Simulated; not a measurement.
Input of a run:

Contents of input.yaml:

```yaml
crystal:
  lattice:
    - [2.9164117219, 0.0, 0.0]
    - [-1.4582058609, 2.525686639, 0.0]
    - [0.0, 0.0, 3.90110873]
  atoms:
    - { symbol: W, position: [0.6666666667, 0.3333333333, 0.5] }
    - { symbol: "N", position: [0.0, 0.0, 0.18175096] }
    - { symbol: "N", position: [0.0, 0.0, 0.81824904] }
hamiltonian:
  xc: pbe
  pseudopotentials: { kind: paw }
kpoints:
  mp_grid: { grid: [7, 7, 5] }
  band_path:
    path:
      - [[0.0, 0.0, 0.0], [0.5, 0.0, 0.0], [0.3333333333, 0.3333333333, 0.0], [0.0, 0.0, 0.0], [0.0, 0.0, 0.5], [0.5, 0.0, 0.5], [0.3333333333, 0.3333333333, 0.5], [0.0, 0.0, 0.5]]
      - [[0.5, 0.0, 0.5], [0.5, 0.0, 0.0]]
      - [[0.3333333333, 0.3333333333, 0.0], [0.3333333333, 0.3333333333, 0.5]]
    npoints: 14
scf:
  occupations: { method: fermi_dirac, width: 0.05 }
  n_extra_bands: 7
output:
  forces: true
  stress: true
  eigenvalues: true
  fatbands: false
  write_density: true
  write_potential: true
  elf: true
  volumetric_format: npy
```

Potentials or basis: built-in PAW.

Launch:

```bash
$ dft run input.yaml --threads 2 --pin off --max-ram 5632MiB --backend cpu --events-out ev --progress --plain --runs-dir out
```

(1) Estimate the band gap along the path.

(2) What does it give for the pressure?

## Answers

(1) 1.11 eV, indirect (least direct gap 1.41 eV).

(2) 3.3 GPa.

Caveat: the pressure holds a Pulay correction of +0.7 GPa for the finite cutoff; spin-orbit coupling is left out, which moves the levels of the heavy elements.

Run time: the PBE band structure behind this (3 atoms in its input) took 3 s of wall time on 2 threads of Intel Xeon at 2.7 GHz, with a peak memory of 0.33 GiB. The host was shared with other jobs. The program was a development build.
